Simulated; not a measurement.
Crystal: LaP2Ru2.

```
CELL_PARAMETERS angstrom
-2.01271 2.01271 5.47562
2.01271 -2.01271 5.47562
2.01271 2.01271 -5.47562
ATOMIC_POSITIONS crystal
La 0.00000 0.00000 0.00000
Ru 0.25000 0.75000 0.50000
Ru 0.75000 0.25000 0.50000
P 0.35491 0.35491 0.00000
P 0.64509 0.64509 0.00000
```

The cell is a database's computed one.

```yaml
Program: an electronic-structure code
Task: relaxation of cell and atoms
Functional: PBEsol
Dispersion: D3(BJ)-ATM
Potentials_or_basis: built-in PAW
Cutoff: "420 eV (not typed: the program's choice for these potentials)"
k_mesh: 9 × 9 × 9
Occupations: fermi-dirac, width 0.05 eV
Spin: no spin polarisation
```

At the start: volume 17.75 Å³/atom.

How do energy, volume and symmetry change on relaxing?

It ends after 9 steps and the volume is 16.09 Å³/atom (-9.3 %); space group I4/mmm (No. 139, to 0.05 Å).

Step by step:
| step | energy change (eV) | largest force (eV/Å) | volume (Å³) |
| --- | --- | --- | --- |
| 1 | 0.0000 | 0.1604 | 88.73 |
| 2 | -0.1141 | 0.1980 | 80.57 |
| 3 | -0.1661 | 0.0585 | 82.58 |
| 4 | -0.1716 | 0.1204 | 82.20 |
| 5 | -0.1753 | 0.1078 | 81.68 |
| 6 | -0.1792 | 0.0679 | 81.13 |
| 7 | -0.1821 | 0.0543 | 80.30 |
| 8 | -0.1826 | 0.0010 | 80.46 |
| 9 | -0.1812 | 0.0009 | 80.46 |

Final structure:
```xyz
5
Lattice="-2.0131 2.0131 4.9637 2.0131 -2.0131 4.9637 2.0131 2.0131 -4.9637" Properties=species:S:1:pos:R:3 pbc="T T T"
La    0.0000    0.0000    0.0000
Ru    2.0131    0.0000    2.4819
Ru    0.0000    2.0131    2.4819
P     0.0000    0.0000    3.6515
P     0.0000    0.0000    6.2759
```

Caveat: the plane-wave basis is chosen anew once the cell has moved, so the energies of steps on either side of that aren't comparable; pairwise dispersion overbinds metals, which lowers pressure and volume; the PAW data sets come from PBE, with cores solved anew for the run's functional, which leaves a small shift of forces and pressure.

Cost: a run of the calculation behind this (5 atoms in its input) needed 1.9 min (wall time) on one thread of Intel Xeon at 2.3 GHz, with a peak memory of 0.52 GiB. Launch command: `dft run input.yaml --threads 1 --pin off --max-ram 3584MiB --backend cpu --events-out ev --progress --plain --runs-dir out`. The host was shared with other jobs. The program was a development build.
